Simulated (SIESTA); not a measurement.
# K2S under changes of volume

One of the cells (33.959 Å³/atom); the others are scaled copies at fixed shape and fractional positions:

```
K S
1.0
     0.00000    3.70694    3.70694
     3.70694    0.00000    3.70694
     3.70694    3.70694    0.00000
K S
2 1
Direct
  0.25000 0.25000 0.25000
  0.75000 0.75000 0.75000
  0.00000 0.00000 0.00000
```

The cell is a database's computed one.

```yaml
Program: SIESTA 5.4.2
Functional: LDA
Potentials_or_basis: PseudoDojo 0.4 standard (LDA files)
Basis: DZP (energy shift 0.003 Ry; two zetas on semicore shells; d shell added on K)
Grid_cutoff: 800 Ry
Energy_shift: 0.003 Ry
k_mesh: 6 × 6 × 6
Occupations: fermi-dirac, width 0.05 eV
Spin: no spin polarisation
```

```tsv
volume (Å³/atom)	energy over the lowest point (meV/atom)	pressure (GPa)	gap on the mesh (eV)
31.921	0.00	-0.6	2.32
32.601	3.53	-1.1	2.27
33.280	8.83	-1.4	2.22
33.959	15.66	-1.8	2.17
34.638	?	?	?
35.317	33.43	-2.4	2.07
35.997	44.07	-2.6	2.03
```

What does the run at 34.638 Å³/atom give?

Energy over the lowest point 23.92 meV/atom; pressure -2.1 GPa; gap on the mesh 2.12 eV.

Worked out: A Birch-Murnaghan fit of order 3 (a polynomial in V^(-2/3)) to the other rows has its minimum at 31.08 Å³/atom, just outside them, with B0 = V·E''(V) = 24 GPa and B' = 4.1. It gives 23.92 meV/atom at 34.638 Å³/atom, against the run's 23.92, and -dE/dV = -2.1 GPa, against -2.1. A straight line through the other rows of the gap, of slope -2.44 eV per unit of ln V, gives 2.12 eV, against the run's 2.12.

Energies are extrapolated to zero smearing.

Caveats: the basis of atomic orbitals isn't converged, which shifts pressures, moduli and gaps.

A mesh can miss the band edges.

Time and hardware: 7 timed runs behind this (LDA single point; inputs of 3 atoms) took 39 to 49 s of wall time each (median 46 s), on one thread of Arm Neoverse V2. Launch command of the longest: `siesta < K2S.fdf > K2S.out 2>&1`. The hosts were shared, so the times are rough.
